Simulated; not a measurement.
# TiZn: checking dH/dP = V

The calculation used DFT PBE, scalar-relativistic, plane waves, PAW. Settings: 420 eV cutoff, 14×14×14 k-mesh, Gaussian smearing of 0.10 eV, no spin polarisation.

Reference structure (relaxed):

```yaml
crystal:
  lattice:
    - [3.14539, 0.00000, 0.00000]
    - [0.00000, 3.14539, 0.00000]
    - [0.00000, 0.00000, 3.14539]
  atoms:
    - { symbol: Ti, position: [0.50000, 0.50000, 0.50000] }
    - { symbol: Zn, position: [0.00000, 0.00000, 0.00000] }
```

Cell and atoms were relaxed at each target pressure within the start's symmetry (Pm-3m), at zero temperature; other phases can be more stable under pressure. H = E + PV with P the target; E is the free energy at the smearing used, whose derivative the pressure is, per atom and counted from zero pressure.

```csv
P (GPa),V (Å³/atom),E − E0 (meV),H − H0 (meV)
0,15.559,0.0,0.0
1,15.429,0.4,96.7
4,15.050,6.2,382.0
12,14.262,44.9,1113.0
25,13.311,152.5,2229.5
50,12.078,433.7,4203.1
90,10.836,963.9,7050.9
```

Q: Thermodynamics gives dH/dP = V along a relaxed path. Integrate V over P by the trapezoid rule and compare with the computed enthalpies.

A: With 1 eV/Å³ = 160.22 GPa, each step adds the mean volume times ΔP / 160.22:
| P (GPa) | ∫V dP (meV) | H − H0 (meV) | difference (meV) |
| --- | --- | --- | --- |
| 1 | 96.7 | 96.7 | 0.0 |
| 4 | 382.1 | 382.0 | 0.1 |
| 12 | 1113.9 | 1113.0 | 0.8 |
| 25 | 2232.5 | 2229.5 | 3.0 |
| 50 | 4213.3 | 4203.1 | 10.3 |
| 90 | 7073.7 | 7050.9 | 22.8 |

V(P) curves upward, so the trapezoid rule runs high; integrating a smooth curve through the same points puts that excess at about 22.6 meV at 90 GPa, against the 22.8 meV found.

Q: At 90 GPa, how much of the enthalpy change is stored energy and how much is the PV term?

A: E rises by 964 meV/atom and PV is 90 × 10.836 / 160.22 = 6087 meV/atom, so PV makes 86 % of ΔH. So between rival structures at high pressure a small difference in volume can outweigh the difference in energy: 1 % of this volume is worth 60.9 meV/atom at this pressure.

Q: What bulk modulus do the lowest pressures give?

A: From the pressures that the runs reached, -0.97 GPa (15.692 Å³) and 0.96 GPa (15.429 Å³), B = −ΔP/Δln V = 1.93 / 0.0169 = 114 GPa, a mean over that range.

Run times: 8 of the runs behind this (inputs of 2 atoms) needed 5.3 to 27 s of wall time each (median 8.8 s), on one thread of Arm Neoverse N1 (where recorded). Of these: PBE cell relaxation, 27 s. Launch command of the longest: `dft run input.yaml --threads 1 --pin off --max-ram 1331MiB --backend cpu --events-out ev --progress --plain --runs-dir out`. Some hosts were shared with other jobs. The program was a development build.
